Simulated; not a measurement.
A Ta5N6 cell: a crystal with Ta atoms taken out, relaxed.

```
Ta N
1.0
    -5.88615   -0.04420   -2.82061
     2.95784    5.12319   -2.77272
     2.90452   -5.11925   -2.82005
Ta N
10 12
Direct
  0.65487 0.32184 0.49089
  0.49474 0.16743 0.84119
  0.02227 0.16746 0.31376
  0.47981 0.65683 0.32730
  0.84505 0.01307 0.68093
  0.66289 0.83957 0.00131
  0.33463 0.49530 0.67310
  0.17081 0.83150 0.50093
  0.83497 0.50332 0.16513
  0.00870 0.67798 0.85619
  0.99998 0.49799 0.50468
  0.68910 0.17361 0.16465
  0.81272 0.34013 0.82492
  0.34121 0.34531 0.35291
  0.83117 0.83677 0.33600
  0.50995 0.50654 0.00164
  0.17125 0.16126 0.64701
  0.98295 0.98947 0.99464
  0.66873 0.66733 0.66729
  0.51103 0.99470 0.52319
  0.15691 0.66755 0.17900
  0.33441 0.82832 0.82598
```

The calculation used DFT PBE, scalar-relativistic, plane waves, PAW.

Cutoff 420 eV; k points 6×6×6 on the computed 22-atom cell (Γ-centred); Gaussian smearing, width 0.10 eV; no spin polarisation.

Q: Describe its local order.

A: Counting as bonded all pairs within 1.2 times the summed covalent radii, but none from a metal cation to another cation:

```tsv
atom → neighbour	mean count	mean length (Å)	spread (Å)
N → Ta	5.00	2.19	0.06
Ta → N	6.00	2.19	0.06
```

Angles between all pairs of such bonds at an atom (mean ± spread): 104 ± 25° at N, 103 ± 26° at Ta.

Q: Does it have a gap?

A: It has no gap on the mesh. Levels at Γ next to the Fermi level (eV from it): -1.92, -1.38, -1.31, -0.68, -0.60, -0.51, 0.27, 0.49, 0.82, 1.00, 1.94, 2.38. It lies 0.99 eV/atom below the elements' standard states (static lattices, no corrections for gases).

The final mesh leaves forces up to 0.22 eV/Å and stresses up to 0.6 GPa: the relaxation ran on a coarser mesh, so the cell's shape, its bonds and its energy belong partly to that mesh.

Spin-orbit coupling is left out, which matters for the bands of heavy elements.

Cost: 2 runs of about 3.8 core-minutes in all (earlier runs that led there not counted), on AMD EPYC 9R45 (Zen 5) (shared hosts).